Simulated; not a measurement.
## Trial inputs on CsH

The reference input for the program (plane-wave DFT with PAW):

```yaml
crystal:
  lattice:
    - [0.0, 3.188, 3.188]
    - [3.188, 0.0, 3.188]
    - [3.188, 3.188, 0.0]
  atoms:
    - { symbol: Cs, position: [0.0, 0.0, 0.0] }
    - { symbol: H, position: [0.5, 0.5, 0.5] }
basis:
  ecutwfc: 420
kpoints:
  mp_grid: { grid: [6, 6, 6] }
hamiltonian:
  xc: pbe
scf:
  occupations: { method: gaussian, width: 0.1 }
output:
  forces: true
  stress: true
  eigenvalues: true
```

Command:

```bash
dft run input.yaml --threads 1 --pin off --max-ram 1331MiB --backend cpu --events-out ev --progress --plain --runs-dir out
```

The run converges in 6 SCF iterations on 16 irreducible k-points: pressure 0.26 GPa, gap on the sampled k-points 2.33 eV.

The inputs are trials, many of them unsound on purpose. Their numbers show the effect of the settings and aren't properties of the material. Each trial's input is given as a difference from the reference's; energies are extrapolated to zero smearing where there is one, and pressure is positive in compression. Charged cells sit in a uniform background, and their pressures hang on that convention.

Trial 1:

```diff
 basis:
-  ecutwfc: 420
+  ecutwfc: 160
 kpoints:
-  mp_grid: { grid: [6, 6, 6] }
+  mp_grid: { kspacing: 0.31 }
 scf:
-  occupations: { method: gaussian, width: 0.1 }
+  occupations: { method: tetrahedron }
+  mixing: { preconditioner: kerker }
+  initial_density: { chi_scale: 0, normalization: atom }
+  max_iter: 50
```

The run converges in 8 SCF iterations on 16 irreducible k-points: energy 389 meV per atom above the reference, pressure 0.44 GPa (unreliable at so low a cutoff), gap on the sampled k-points 2.33 eV. It warns that the printed bands weren't solved further after the SCF; that the cutoff lies under the recommended one, 420 eV for these potentials; that forces and stress under tetrahedra may miss the energy's slope.

Trial 2:

```diff
 hamiltonian:
-  xc: pbe
+  xc: blyp
```

The run converges in 6 SCF iterations on 16 irreducible k-points: pressure 1.01 GPa, gap on the sampled k-points 2.46 eV.

Trial 3 (one atom moved):

```diff
 crystal:
   atoms:
-    - { symbol: H, position: [0.5, 0.5, 0.5] }
+    - { symbol: H, position: [0.5078419072, 0.4921580928, 0.5078419072] }
 kpoints:
-  mp_grid: { grid: [6, 6, 6] }
+  mp_grid: { grid: [2, 2, 2] }
 scf:
-  occupations: { method: gaussian, width: 0.1 }
+  occupations: { method: methfessel_paxton, width: 0.43 }
 output:
-  stress: true
+  stress: false
+  dos: {}
+magnetization:
+  spin_polarized: true
+  initial_magnetization: 2.0
```

The run converges in 15 SCF iterations on 4 irreducible k-points: energy 45.2 meV per atom above the reference, largest force 0.003 eV/Å, cell moment 0.00 μB. It warns that the starting moments were lost; that the state wasn't tested for a lower one.

Trial 4:

```diff
 kpoints:
-  mp_grid: { grid: [6, 6, 6] }
+  mp_grid: { kspacing: 0.36 }
 hamiltonian:
-  xc: pbe
+  xc: pbesol
+  dispersion: d4
 scf:
+  mixing: { beta: 0.34, preconditioner: local_kerker }
+  max_iter: 78
```

The run converges in 6 SCF iterations on 10 irreducible k-points: pressure -1.02 GPa, gap on the sampled k-points 2.64 eV.

Trial 5:

```diff
 basis:
-  ecutwfc: 420
+  ecutwfc: "25 Ry"
 scf:
+  mixing: { ndim: 4, preconditioner: local_kerker, q_tf: 1.2 }
+  initial_density: { chi_scale: 0, normalization: atom }
+  max_iter: 60
+magnetization:
+  spin_polarized: true
+  initial_magnetization: 2.0
```

The run converges in 16 SCF iterations on 16 irreducible k-points: energy 4.32 meV per atom above the reference, pressure 0.27 GPa, gap on the sampled k-points 2.33 eV, cell moment 0.00 μB. It warns that the cutoff lies under the recommended one, 420 eV for these potentials; that the starting moments were lost.

Trial 6 (volume scaled):

```diff
 crystal:
   lattice:
-    - [0.0, 3.188, 3.188]
-    - [3.188, 0.0, 3.188]
-    - [3.188, 3.188, 0.0]
+    - [0.0, 3.4249865823, 3.4249865823]
+    - [3.4249865823, 0.0, 3.4249865823]
+    - [3.4249865823, 3.4249865823, 0.0]
+total_charge: -0.1
 hamiltonian:
-  xc: pbe
+  xc: lda
```

The run converges in 6 SCF iterations on 16 irreducible k-points: pressure -2.66 GPa (with the neutralising background of the charged cell), no gap.

Trial 7:

```diff
 basis:
-  ecutwfc: 420
+  ecutwfc: "16 Ha"
 hamiltonian:
-  xc: pbe
+  xc: r2scan
```

The run converges in 6 SCF iterations on 16 irreducible k-points: pressure 0.02 GPa, gap on the sampled k-points 2.68 eV. It warns that the cutoff lies under the recommended one, 500 eV for these potentials.

Trial 8:

```diff
 basis:
-  ecutwfc: 420
+  ecutwfc: "28 Ry"
 kpoints:
-  mp_grid: { grid: [6, 6, 6] }
+  mp_grid: { kspacing: 0.37 }
 hamiltonian:
-  xc: pbe
+  xc: revpbe
 scf:
-  occupations: { method: gaussian, width: 0.1 }
+  occupations: { method: gaussian, width: 0.3 }
 output:
+  optics: { e_range: [0, 10], sigma: 0.2 }
```

The run converges in 7 SCF iterations on 10 irreducible k-points: pressure 1.01 GPa, gap on the sampled k-points 2.98 eV. It warns that the cutoff lies under the recommended one, 420 eV for these potentials.

Wall time of the runs with 2 atoms in the input: PBEsol+D4 single point, 1.9 s; BLYP single point, 1.9 s; PBE single point (4 runs), 1 to 4 s each; LDA single point, 2.4 s; r2SCAN single point, 3.7 s; revPBE single point, 12 s. They ran on one thread (processor not recorded). This isn't a like-for-like benchmark. The program was a development build.
